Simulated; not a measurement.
## SrTiO₃ and a variant

Base: a structure deposited in the COD, whose atoms a relaxation with PBE at fixed cell left in place.

```xyz
5
Lattice="3.9050 0.0000 0.0000 0.0000 3.9050 0.0000 0.0000 0.0000 3.9050" Properties=species:S:1:pos:R:3 pbc="T T T"
Sr    0.0000    0.0000    0.0000
Ti    1.9525    1.9525    1.9525
O     0.0000    1.9525    1.9525
O     1.9525    0.0000    1.9525
O     1.9525    1.9525    0.0000
```

Atoms are numbered from 1 in the order listed; like atoms form one site, named after its first atom.

Computed with an electronic-structure code: DFT, PBE, plane waves and PAW, scalar-relativistic, 420 eV cutoff, Γ-centred 8×8×8 k-points, Fermi–Dirac smearing 0.02 eV.

Q: Variant: z compressed by 2 %, ions relaxed. What happens to the gradients (10²¹ V/m²)?

A: 

| site | atoms | V_zz base | η base | V_zz variant | η variant |
| --- | --- | --- | --- | --- | --- |
| Sr | 1 | 0.00 | – | -0.23 | 0.00 |
| Ti | 2 | 0.00 | – | -2.14 | 0.00 |
| O3 | 3, 4 | 1.30 | 0.00 | 1.38 | 0.49 |
| O5 | 5 | 1.30 | 0.00 | 0.50 | 0.00 |

The largest change of V_zz is on Ti, from 0.00 to -2.14. In per cent, |V_zz| changes by -61 to +6 on O (all sites that start above 0.5). Where |V_zz| stays above 0.1, η moves most on O3, from 0.00 to 0.49. The number of symmetry-distinct sites goes from 3 to 4.

For the base: This high-symmetry form of SrTiO3 is unstable when cold, to tilts of the octahedra. The symmetry of the cell holds that distortion back, wholly or in part, and it would change the field gradients, the more the larger the distortion.
For the variant: Without spin–orbit coupling (the program notes it for Sr) the gradients can shift by some per cent, and by up to a factor of two, as the program warns. At this changed cell the PBE pressure is 8 GPa.

Of two timed runs behind this (inputs of 5 atoms), the shorter took 3.4 s of wall time and the longer 5.2 s, on one thread of Intel Xeon 6975P-C (Granite Rapids). Launch command: `dft run input.yaml --threads 1 --pin off --max-ram 3072MiB --backend cpu --events-out ev --progress --plain --runs-dir out`. The hosts were shared, so the times are rough. The program was a development build.
